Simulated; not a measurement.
The system is TiWC2.

```xyz
4
Lattice="1.5344 0.8859 5.0555 -1.5344 0.8859 5.0555 0.0000 -1.7718 5.0555" Properties=species:S:1:pos:R:3 pbc="T T T"
W     0.0000    0.0000    0.0000
Ti    0.0000    0.0000    7.5833
C     0.0000    0.0000   11.3844
C     0.0000    0.0000    3.7821
```

The cell comes from a database or a generator and needn't be the stable form of this composition.

Base run:

- Program: an electronic-structure code
- Functional: PBEsol
- Potentials or basis: all-electron LAPW, scalar-relativistic
- Cutoff: 312 eV (chosen from the basis error)
- Basis error allowed: 0.002 eV/atom
- k mesh: 10 × 10 × 10
- Occupations: fermi-dirac, width 0.05 eV
- Spin: no spin polarisation
- Hubbard terms: Ti d U = 2 eV, W d U = 2 eV

Its results: band gap on the k mesh none (metal or under the smearing width); pressure -7.7 GPa; largest force 0.044 eV/Å.

Problem. The run is repeated on the same cell with these changes: hubbard terms from Ti d U = 2 eV, W d U = 2 eV to Ti d U = 8 eV, W d U = 8 eV. What comes out?

Solution. Band gap on the k mesh none (metal or under the smearing width); pressure -0.5 GPa; largest force 0.113 eV/Å.

Caveats: U is the effective U less J, on atomic orbitals that reach past the spheres; U without spin polarisation on a metal has little footing; the U is typed as a test and isn't derived for this compound.

Of two timed runs behind this (inputs of 4 atoms), the shorter needed 55 s of wall time and the longer 58 s, on 2 threads of Arm Neoverse V2. Launch command: `dft run input.yaml --threads 2 --pin off --max-ram 8192MiB --backend cpu --events-out ev --progress --plain --runs-dir out`. The hosts were shared, so the times are rough. The program was a development build.
